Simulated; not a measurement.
**CdTe: random displacements**

Method: DFT PBE, scalar-relativistic, plane waves, PAW. Cutoff 420 eV, Γ-centred 4×4×4 k-points, Gaussian smearing of 0.05 eV. Spin–orbit coupling is left out, which matters for the heavy elements here. No spin polarisation. Energies are free energies at this smearing, counted from the undisturbed cell; pressure is positive in compression.

The undisturbed cell (as given, not relaxed at this level):

```xyz
8
Lattice="6.4100 0.0000 0.0000 0.0000 -6.4100 0.0000 0.0000 0.0000 -6.4100" Properties=species:S:1:pos:R:3 pbc="T T T"
Cd    0.0000   -3.2050   -3.2050
Cd    3.2050    0.0000   -3.2050
Cd    3.2050   -3.2050    0.0000
Cd    0.0000    0.0000    0.0000
Te    4.8075   -4.8075   -4.8075
Te    1.6025   -1.6025   -4.8075
Te    1.6025   -4.8075   -1.6025
Te    4.8075   -1.6025   -1.6025
```

The atoms are displaced (Å, in the unstrained cell):

```csv
atom,ux,uy,uz
Cd1,0.255,0.263,0.024
Cd2,0.065,-0.488,0.159
Cd3,-0.416,-0.355,-0.165
Cd4,-0.138,0.229,0.241
Te5,0.213,-0.219,0.326
Te6,-0.240,-0.198,-0.151
Te7,0.435,0.518,-0.310
Te8,-0.174,0.252,-0.124
```

Strain (Voigt, engineering shear): (0.0028, -0.0133, -0.0347, 0.1375, -0.0202, -0.0179).

Task: What are the energy change, the stress and the forces?

Result: ΔE = 1680.0 meV/atom; stress (xx, yy, zz, yz, xz, xy; compression positive) (23.71, 16.64, 38.05, -7.04, 14.24, -4.45) GPa; gap on the mesh 0.39 eV.
```tsv
atom	Fx (eV/Å)	Fy	Fz
Cd1	-7.06	-2.14	4.89
Cd2	-15.78	8.43	-13.72
Cd3	6.60	6.55	14.02
Cd4	0.64	-0.47	-2.42
Te5	-1.45	2.61	0.21
Te6	5.20	4.03	-6.12
Te7	-4.04	-9.52	-11.58
Te8	15.89	-9.48	14.71
```

Cost: 1 run of about 0.99 core-minutes, on Intel Xeon Platinum 8259CL (Skylake/Cascade Lake) (shared hosts).